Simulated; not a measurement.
# CsI (Fm-3m): density of states with revPBE0

Aim: the density of states of CsI with revPBE0.

All numbers are computed with an electronic-structure code; they aren't measurements. Logs are shortened: lines on timing, memory, paths and dates and some standing lists are left out, and cuts for length are marked.

## (1) Starting point

The structure is cubic, space group Fm-3m (No. 225). The conventional cell has a = 7.810 Å, b = 7.810 Å, c = 7.810 Å, α = 90.00°, β = 90.00°, γ = 90.00°. Cs (site symmetry m-3m) is surrounded by 6 I at 3.91 Å. I (site symmetry m-3m) is surrounded by 6 Cs at 3.91 Å.

The cell comes from a database or a generator and needn't be the stable form of this composition.

## (2) Density of states, revPBE0, spin-orbit coupling, no magnetisation

Input file input.yaml:

```yaml
crystal:
  lattice:
    - [0.0, 3.905081252, 3.905081252]
    - [3.905081252, 0.0, 3.905081252]
    - [3.905081252, 3.905081252, 0.0]
  atoms:
    - { symbol: Cs, position_ang: [0.0, 0.0, 0.0] }
    - { symbol: I, position_ang: [3.905081252, 3.905081252, 3.905081252] }
hamiltonian:
  xc: revpbe0
  pseudopotentials: { kind: paw_fr, core: small }
magnetization:
  noncollinear: true
  spin_orbit: true
kpoints:
  mp_grid: { grid: [4, 4, 4] }
scf:
  occupations: { method: cold, width: 0.15 }
  n_extra_bands: 6
output:
  forces: true
  stress: true
  eigenvalues: true
  dos: { projected: false, de: 0.05 }
```

Potentials or basis: built-in PAW.

The run is started by

```bash
$ dft run input.yaml --threads 1 --pin off --max-ram 2560MiB --backend cpu --events-out ev --progress --plain --runs-dir out
```

Log:

```text
Warning: of Cs the run reads no dataset of the core that `hamiltonian.pseudopotentials.core` asks for: this build lists none beside the file that it uses, or the input names that file
Warning: output.stress: scf.convergence.dr2_threshold = 1e-7 eV (the SCF's general default) is looser than the 2e-10 eV advised for a printed stress (1e-10 eV for each atom of the cell: 2). What an SCF threshold leaves in a stress goes as its square root, and in the free energy as the threshold itself, and one threshold admits the most on a small cell: of the crystals measured, under no hybrid functional and no lock of the moments, on runs that ended without the residual-converged pass, on stresses that held no estimate of that error, the worst erred by over 100 MPa in a component at 1e-7 eV an atom and by under 5 at 1e-10. Set scf.convergence.dr2_threshold to 2e-10 eV or tighter. The threshold is an SCF's pass mark: one that does not reach it within its budget of iterations ends unconverged, or closes short of it on a stop that the run arms, and scf.convergence.dr2_threshold's page says what that costs each kind of run
Warning: output.stress: scf.exx.energy_threshold = 1e-6 eV is looser than the 2e-8 eV advised for a stress under a hybrid functional (1e-8 eV for each atom of the cell: 2). Every SCF of the exchange loop can meet its threshold on dr2 while the loop round them stops early: no threshold on dr2 bounds what that leaves in the stress. Set scf.exx.energy_threshold to 2e-8 eV or tighter. The threshold is the loop's pass mark: a loop that does not reach it within its budget of cycles ends unconverged, and scf.exx.energy_threshold's page has the law
Warning: RAYON_NUM_THREADS=1 ignored (pool sized by the plan → 1); use --threads N
scf.n_extra_bands = 6 over 26 filled bands (N_el = 26.0): the run solves 32 bands
Engine: dft, aarch64-unknown-linux-gnu
Pseudopotentials: kind: paw_fr
Pseudopotential: Cs, paw_fr, valence charge 9, recommended cutoff 420 eV (normal), Cs.paw#standard-fr
Pseudopotential: I, paw_fr, valence charge 17, recommended cutoff 420 eV (normal), I.paw#standard-fr
Functional definition: revPBE0
  parameter a = 0.25
  parameter kappa = 1.245
  parameter beta = 0.06672455060314922
  exchange = (1 - a)*pbe_x(kappa = kappa, mu = beta*pi^2/3) + a*exact_x
  correlation = pbe_c(beta = beta)
non-collinear run that drives no moment, with spin-orbit: no starting moment large enough to seed its density (crystal.atoms[].spin), no starting occupations that ask for one, no magnetisation constraint and no magnetic field, so the semilocal B_xc is pinned to zero
Crystal: 2 atoms, lattice volume = 119.102 Å³
Basis set: ecut = 420 eV, 2277 PW (Γ), exchange–correlation on 80×80×80 points (8 copies of the dense FFT grid, shifted against one another)
Bands: 32, of which v1, the nominal top of the filled ones, is band 26 counted from 1 (25 counted from 0)
Symmetry: 48 space group operations + 48 with time reversal
Magnetic group: BNS 225.117 (UNI 1619), of the structure as read, at distance tolerance 4.9e-5 Å
k-points: 8 of 64
Projection manifold: j_resolved (fully-relativistic pseudo-atomic orbitals)
Non-local potential: Cs, projectors of the file, l = 0: 3, l = 1: 4, l = 2: 4, l = 3: 4
Non-local potential: I, projectors of the file, l = 0: 2, l = 1: 4, l = 2: 4, l = 3: 4
PAW form: soft (Blöchl's): semilocal exchange-correlation on the pseudo side does not see the compensation charge
PAW frozen core: Cs, regenerated for the run's functional, and the local potential with it (the file was generated under x = pbe(κ = 0.804, μ = 0.2195149727645171), c = pbe(β = 0.06672455060314922))
PAW frozen core: I, regenerated for the run's functional, and the local potential with it (the file was generated under x = pbe(κ = 0.804, μ = 0.2195149727645171), c = pbe(β = 0.06672455060314922))
PAW one-centre angular grid: Cs, 194 points (default); XC on 64 Gauss nodes
PAW one-centre angular grid: I, 590 points (default); XC on 64 Gauss nodes
Initial density: superposition of atomic densities (chi_scale 0.1, normalization cell, long waves kept (reshape's long-wave potential 0.00 eV rms))
Initial wavefunctions: pseudopotential atomic-orbital guess
Functional: x = revpbe(κ = 1.245, μ = 0.2195149727645171), c = pbe(β = 0.06672455060314922), warm-up for x = 0.75 revpbe(κ = 1.245, μ = 0.2195149727645171) + 0.25 exact, c = pbe(β = 0.06672455060314922)
SCF iter   1: F=—  HF=-13208.486331 eV  |F-HF|=—  |Δ(HF+E_count)|=         —  Δρ=3.02e-2  dr2=2.69e0  dr2_m=0.00e0 (ungated)  ethr=1.00e-1  |M|=0.00e0 ∫|m|=0.00e0 μB  |m|>n=0.0e0 m-floor=0.0e0 τ_xc=0.0e0  β_m=0.30  ⟨swp⟩=8.1  Hψ=906  notcnv=0
preconditioner: auto → none  [insulator: Δε(μ)=2.301 eV  Ē_g=10.501 eV  σ=0.150 eV  W_gap=1.00  n_scr=14 (ndim 8)  ℏωp=12.7 eV  f_vac=0.038  D(μ)=0.00/eV (n_scr^D=0)]
SCF iter   2: F=—  HF=-13207.561983 eV  |F-HF|=—  |Δ(HF+E_count)|=   9.24e-1  S|Δr|=    0.00e0  Δρ=1.25e-2  dr2=3.82e-1  dr2_m=0.00e0 (ungated)  ethr=1.03e-2  |M|=0.00e0 ∫|m|=0.00e0 μB  |m|>n=0.0e0 m-floor=0.0e0 τ_xc=0.0e0  β_m=0.38  ⟨swp⟩=4.5  Hψ=644  notcnv=0  defer=10
iter 3 solved again at ethr=1.11e-4 eV; its pass at ethr=1.47e-3 eV (dr2=2.89e-2 eV) is discarded
SCF iter   3: F=—  HF=-13207.472167 eV  |F-HF|=—  |Δ(HF+E_count)|=   8.98e-2  S|Δr|=    0.00e0  Δρ=4.43e-3  dr2=2.94e-2  dr2_m=0.00e0 (ungated)  ethr=1.11e-4  |M|=0.00e0 ∫|m|=0.00e0 μB  |m|>n=0.0e0 m-floor=0.0e0 τ_xc=0.0e0  β_m=0.53  ⟨swp⟩=3.9  Hψ=1312  notcnv=0  defer=14
SCF iter   4: F=—  HF=-13207.492052 eV  |F-HF|=—  |Δ(HF+E_count)|=   1.99e-2  S|Δr|=    0.00e0  Δρ=1.51e-3  dr2=2.86e-3  dr2_m=0.00e0 (ungated)  ethr=1.11e-4  |M|=0.00e0 ∫|m|=0.00e0 μB  |m|>n=0.0e0 m-floor=0.0e0 τ_xc=0.0e0  β_m=0.58  ⟨swp⟩=4.1  Hψ=616  notcnv=0  defer=12
SCF iter   5: F=-13207.496403 eV  HF=-13207.496197 eV  |F-HF|=2.06e-4  |Δ(HF+E_count)|=   4.14e-3  S|Δr|=    0.00e0  Δρ=4.43e-4  dr2=1.20e-4  dr2_m=0.00e0 (ungated)  ethr=1.10e-5  |M|=0.00e0 ∫|m|=0.00e0 μB  |m|>n=0.0e0 m-floor=0.0e0 τ_xc=0.0e0  ⟨swp⟩=4.1  Hψ=712  notcnv=0  defer=12
[... 15 lines left out ...]
hybrid outer 1: dexx = +3.261e-3 eV, tail = 6.92e-6 eV
Projection manifold: j_resolved (fully-relativistic pseudo-atomic orbitals)
Frozen-core exchange: fock
SCF iter   1: F=—  HF=-13200.927201 eV  |F-HF|=—  |Δ(HF+E_count)|=         —  Δρ=2.29e-5  dr2=7.16e-7  dr2_m=0.00e0 (ungated)  ethr=1.33e-7  |M|=0.00e0 ∫|m|=0.00e0 μB  |m|>n=0.0e0 m-floor=0.0e0 τ_xc=0.0e0  β_m=0.30  ⟨swp⟩=11.5  Hψ=802  notcnv=0
preconditioner: auto → none  [insulator: Δε(μ)=5.463 eV  Ē_g=12.776 eV  σ=0.150 eV  W_gap=1.00  n_scr=14 (ndim 8)  ℏωp=12.7 eV  f_vac=0.205  D(μ)=0.00/eV (n_scr^D=0)]
SCF iter   2: F=—  HF=-13200.927201 eV  |F-HF|=—  |Δ(HF+E_count)|=   2.09e-7  S|Δr|=    0.00e0  Δρ=1.09e-5  dr2=1.26e-7  dr2_m=0.00e0 (ungated)  ethr=2.49e-9  |M|=0.00e0 ∫|m|=0.00e0 μB  |m|>n=0.0e0 m-floor=0.0e0 τ_xc=0.0e0  β_m=0.65  ⟨swp⟩=3.2  Hψ=556  notcnv=0
SCF iter   3: F=—  HF=-13200.927201 eV  |F-HF|=—  |Δ(HF+E_count)|=   4.35e-8  S|Δr|=    0.00e0  Δρ=2.71e-6  dr2=1.08e-8  dr2_m=0.00e0 (ungated)  ethr=4.42e-10  |M|=0.00e0 ∫|m|=0.00e0 μB  |m|>n=0.0e0 m-floor=0.0e0 τ_xc=0.0e0  β_m=0.65  ⟨swp⟩=4.0  Hψ=660  notcnv=0  defer=20
SCF iter   4: F=-13200.927201 eV  HF=-13200.927201 eV  |F-HF|=1.02e-8  |Δ(HF+E_count)|=  4.91e-11  S|Δr|=    0.00e0  Δρ=2.02e-6  dr2=1.08e-8  dr2_m=0.00e0 (ungated)  ethr=3.88e-11  |M|=0.00e0 ∫|m|=0.00e0 μB  |m|>n=0.0e0 m-floor=0.0e0 τ_xc=0.0e0  ⟨swp⟩=5.1  Hψ=720  notcnv=0  defer=22
SCF 3 converged in 4 iterations: F = -13200.927201 eV  dr2 = 1.08e-8
  Residual-converged pass: ⟨swp⟩=3.0  Hψ=560  notcnv=0  max |occ|·‖R‖ = 2.2e-6 eV (tolerance 2.4e-6 eV)  dr2=1.12e-8  dr2_m=0.00e0 (ungated)  dr2_onsite=1.55e-9  max |Δocc| = 5.0e-152
hybrid outer 2: dexx = +1.035e-7 eV, tail = 2.65e-8 eV, Δε = 2.47e-3 eV (about 1.87e-4 eV left of the loop's levels)
hybrid SCF converged: 2 outer / 10 inner (+5 warm-up), last move |dexx| = 1.04e-7 eV, tail = 2.65e-8 eV
Magnetization: |M| = 0.0000 μB,  M = (+0.0000, +0.0000, +0.0000) μB
Absolute magnetization: 0.0000 μB (∫|m|)
  site 0: m = (+0.0000, +0.0000, +0.0000) μB, |m| = 0.0000 μB  (R = 1.61 Å)
  site 1: m = (+0.0000, +0.0000, +0.0000) μB, |m| = 0.0000 μB  (R = 1.61 Å)
Free energy (F): -13200.927201 eV
Frozen-core exchange: fock
Harris-Foulkes:  -13200.927201 eV  (|F-HF|=1.02e-8)
Internal energy: -13200.927201 eV  (E = F + TS)
E sigma→0 (E₀):  -13200.927201 eV
Fermi energy:    3.929909 eV
Step filling:    the computed levels leave a gap of 5.4619 eV = 36.4 smearing widths at the electron count; against every level under it full and every level over it empty, smearing changes F+E_penalty+E_count by -1.30e-148 meV and its σ→0 estimate by -1.38e-144 meV
--- Per-component energies (eV) ---
  E_band       = -538.367545
  E_kinetic    = 331.658558
  E_local      = -2742.463267  (includes V_loc(G=0)·N_el)
  E_nonlocal   = -60.487775
  E_hartree    = 1343.294719
  E_xc         = -234.089199
  E_vxc        = -197.698527  (∫ρ·V_xc dr)
  E_exx        = -77.210251  (= α·E_x^exact, valence–valence)
  E_paw        = -9889.840196  (= ΣΔE_a)
  E_vpaw       = -401.551234  (= ΣTr[D̂ρ^β])
  E_aug_tail   = -0.000022  (compensation charges beyond the density's cutoff)
  E_ewald      = -1871.230238
  E_core_change = -0.559526  (= ΣΔE_core)
  E_smearing   = 0.000000  (= −TS)
  E_closure    = -0.000004  (closes the sum)
  Σ components = -13200.927201   (vs F -13200.927201, Δ=1.82e-12)
--- Forces (eV/Å), atoms counted from 1 ---
  atom   1  Cs     0.00000000     0.00000000    -0.00000000
  atom   2  I     -0.00000000     0.00000000     0.00000000
  max |Σ_I F_I| component: 8.95e-27 eV/Å
--- Stress (GPa, compression-positive) ---
        0.544639      -0.000000      -0.000000
        0.000000       0.544639       0.000000
        0.000000      -0.000000       0.544639
  P = ⅓ Tr σ = 0.5446 GPa (5.446 kbar)
--- Band table (eV; the first three rows and the last of 8) ---
  k-point 0: bands = ["-45.0506", "-45.0506", "-45.0506", "-45.0506", "-43.3094", "-43.3094", "-43.3094", "-43.3094", "-43.3082", "-43.3082", "-20.6099", "-20.6099", "-10.2608", "-10.2608", "-7.6074", "-7.6074", "-5.9300", "-5.9300", "-5.9300", "-5.9300", "0.0303", "0.0303", "1.0916", "1.0916", "1.0916", "1.0916", "6.5535", "6.5535", "8.3196", "8.3196", "8.3196", "8.3196"]
  k-point 1: bands = ["-45.0506", "-45.0506", "-45.0506", "-45.0506", "-43.3094", "-43.3094", "-43.3094", "-43.3094", "-43.3082", "-43.3082", "-20.6057", "-20.6057", "-10.2840", "-10.2840", "-7.5920", "-7.5920", "-5.9295", "-5.9295", "-5.9126", "-5.9126", "-0.1855", "-0.1855", "0.7185", "0.7185", "0.8943", "0.8943", "7.5987", "7.5987", "8.3649", "8.3649", "8.9142", "8.9142"]
  k-point 2: bands = ["-45.0506", "-45.0506", "-45.0506", "-45.0506", "-43.3094", "-43.3094", "-43.3093", "-43.3093", "-43.3082", "-43.3082", "-20.6015", "-20.6015", "-10.3067", "-10.3067", "-7.5770", "-7.5770", "-5.9288", "-5.9288", "-5.8950", "-5.8950", "-0.4024", "-0.4024", "0.4352", "0.4352", "0.7140", "0.7140", "8.4767", "8.4767", "9.0467", "9.0467", "10.1374", "10.1374"]
  k-point 7: bands = ["-45.0506", "-45.0506", "-45.0506", "-45.0506", "-43.3094", "-43.3094", "-43.3093", "-43.3093", "-43.3082", "-43.3082", "-20.5990", "-20.5990", "-10.2495", "-10.2495", "-7.6513", "-7.6513", "-6.0720", "-6.0720", "-5.9567", "-5.9567", "-0.1669", "-0.1669", "0.7094", "0.7094", "0.7814", "0.7814", "8.3252", "8.3252", "8.3791", "8.3791", "9.4005", "9.4005"]
```

Wall time 8.8 min (1 thread of Arm Neoverse N1, shared host); peak memory 2.1 GiB.

What came out:

* Free energy: -13200.9272 eV
* Pressure: 0.5 GPa
* Band gap on the k mesh: 5.46 eV, direct

Levels at points of the mesh, in eV from the valence-band top:
| k point | band 24 | band 25 | band 26 | band 27 | band 28 | band 29 |
| --- | --- | --- | --- | --- | --- | --- |
| (0.00, 0.00, 0.00) | 0.00 | 0.00 | 0.00 | 5.46 | 5.46 | 7.23 |
| (0.00, 0.00, -0.50) | -0.66 | -0.38 | -0.38 | 7.39 | 7.39 | 7.96 |
| (0.00, -0.50, -0.50) | -0.34 | -0.10 | -0.10 | 5.99 | 5.99 | 7.49 |

States per cell in windows of 1 eV (zero at the valence-band top; states under -8 eV left out):
```
from (eV)  total
     -8.0   3.45
     -7.0   0.55
     -6.0   0.00
     -5.0   0.00
     -4.0   0.00
     -3.0   0.00
     -2.0   2.00
     -1.0   4.00
      0.0   0.00
      1.0   0.00
      2.0   0.00
      3.0   0.00
      4.0   0.00
      5.0   0.02
      6.0   1.50
      7.0   2.65
```

Caveat: the PAW data sets come from PBE, with cores solved anew for the run's functional, which leaves a small shift of forces and pressure; the thresholds are loose for stress.
